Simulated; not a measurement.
## Single run: CoCl₂

input.yaml:

```yaml
crystal:
  lattice:
    - [1.78631856, 1.03132678, 5.85694741]
    - [-1.78631856, 1.03132678, 5.85694741]
    - [0.0, -2.06266365, 5.85694741]
  atoms:
    - { symbol: Co, position: [0.0, 0.0, 0.0] }
    - { symbol: Cl, position: [0.25, 0.25, 0.25] }
    - { symbol: Cl, position: [0.75, 0.75, 0.75] }
  symmetry: { tolerance: 0.0003 }
kpoints:
  mp_grid: { grid: [6, 6, 6], shift: [0, 0, 0] }
magnetization:
  spin_polarized: false
scf:
  occupations: { method: fermi_dirac, width: 1.0 }
  max_iter: 100
hamiltonian:
  pseudopotentials: { kind: paw }
  xc: pbe
basis:
  ecutwfc: 420
output:
  forces: true
  stress: true
  eigenvalues: true
```

The command:

```bash
dft run input.yaml --threads 1 --pin off --max-ram 2560MiB --backend cpu --events-out ev --progress --plain --runs-dir out
```

Origin of the cell: a database entry, scaled a little.

Output (shortened):

```
SCF iter   1: F=—  HF=-7290.533566 eV  Δρ=4.42e-2  dr2=3.00e-1
SCF iter   2: F=—  HF=-7290.492425 eV  Δρ=8.46e-3  dr2=4.08e-2
SCF iter   3: F=—  HF=-7290.498071 eV  Δρ=1.18e-2  dr2=5.81e-2
SCF iter   4: F=—  HF=-7290.481897 eV  Δρ=3.83e-3  dr2=5.72e-3
SCF iter   5: F=—  HF=-7290.480270 eV  Δρ=7.46e-4  dr2=2.38e-4
SCF iter   6: F=—  HF=-7290.480221 eV  Δρ=1.08e-4  dr2=6.00e-6
SCF iter   7: F=—  HF=-7290.480224 eV  Δρ=2.51e-5  dr2=1.68e-7
SCF iter   8: F=-7290.480224 eV  HF=-7290.480224 eV  Δρ=8.62e-6  dr2=2.20e-8
SCF 1 converged in 8 iterations: F = -7290.480224 eV  dr2 = 2.20e-8
SCF converged after 8 iterations
Free energy (F): -7290.480224 eV
Harris-Foulkes:  -7290.480224 eV  (|F-HF|=2.94e-8)
Internal energy: -7283.573172 eV  (E = F + TS)
E sigma→0 (E₀):  -7287.026698 eV
Entropy (-TS):   -6.907053 eV (-2302.351 meV/atom)
[… 15 lines left out …]
  Σ components = -7290.480224   (vs F -7290.480224, Δ=0.00e0)
--- Forces (eV/Å), atoms counted from 1 ---
  atom   1  Co    -0.000000    -0.000000     0.000000
  atom   2  Cl     0.000000    -0.000000     0.674681
  atom   3  Cl     0.000000     0.000000    -0.674681
  max |Σ_I F_I| component: 0.0 eV/Å
--- Stress (GPa, compression-positive) ---
       -1.316810       0.000000       0.000000
        0.000000      -1.316810       0.000000
        0.000000       0.000000      -2.444283
  P = ⅓ Tr σ = -1.6926 GPa (-16.926 kbar)
```

Problem. What went wrong?

Solution. It holds a smearing of electronvolts: `scf.occupations` typed as { method: fermi_dirac, width: 1.0 }. The run converged. Its numbers aren't properties of the system.

Time: 6 s of wall time on 1 CPU thread(s) of a shared host, from the program's own first density.
